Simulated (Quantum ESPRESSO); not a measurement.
## MoPt under changes of volume

One of the cells (15.605 Å³/atom); the others are scaled copies at fixed shape and fractional positions:

```xyz
2
Lattice="2.8215 0.0000 0.0000 -1.4107 2.4435 0.0000 0.0000 0.0000 4.5271" Properties=species:S:1:pos:R:3 pbc="T T T"
Pt    0.0000    1.6290    2.2635
Mo    1.4107    0.8145    0.0000
```

The cell comes from a database or a generator and needn't be the stable form of this composition.

| Item | Value |
| --- | --- |
| Program | Quantum ESPRESSO 7.5 |
| Functional | LDA |
| Potentials or basis | GBRV 1.5 LDA |
| Cutoff | 612 eV |
| Density cutoff | 4898 eV |
| k mesh | 11 × 11 × 6 |
| Occupations | fermi-dirac, width 0.05 eV |
| Spin | no spin polarisation |

```csv
volume (Å³/atom),energy over the lowest point (meV/atom),pressure (GPa)
14.669,0.00,0.4
14.981,4.49,-5.9
15.293,?,?
15.605,46.93,-16.5
15.917,82.41,-20.8
16.230,125.85,-24.7
16.542,176.38,-28.1
```

Q: What does the run at 15.293 Å³/atom give?

A: Energy over the lowest point 20.58 meV/atom; pressure -11.5 GPa.

Worked out: A Birch-Murnaghan fit of order 3 (a polynomial in V^(-2/3)) to the other rows has its minimum at 14.71 Å³/atom with B0 = V·E''(V) = 312 GPa and B' = 4.9 at fixed shape and positions, which overstates the stiffness. It gives 20.60 meV/atom at 15.293 Å³/atom, against the run's 20.58, and -dE/dV = -11.0 GPa, against -11.5.

Energies are extrapolated to zero smearing.

Timing: 7 timed runs behind this (LDA single point; inputs of 2 atoms) took 12 to 15 s of wall time each (median 13 s), on 2 MPI ranks of Arm Neoverse V2. Launch command: `OMP_NUM_THREADS=1 mpirun -n 2 pw.x -nk 2 -in pw.in > pw.out`. The hosts were shared, so the times are rough.
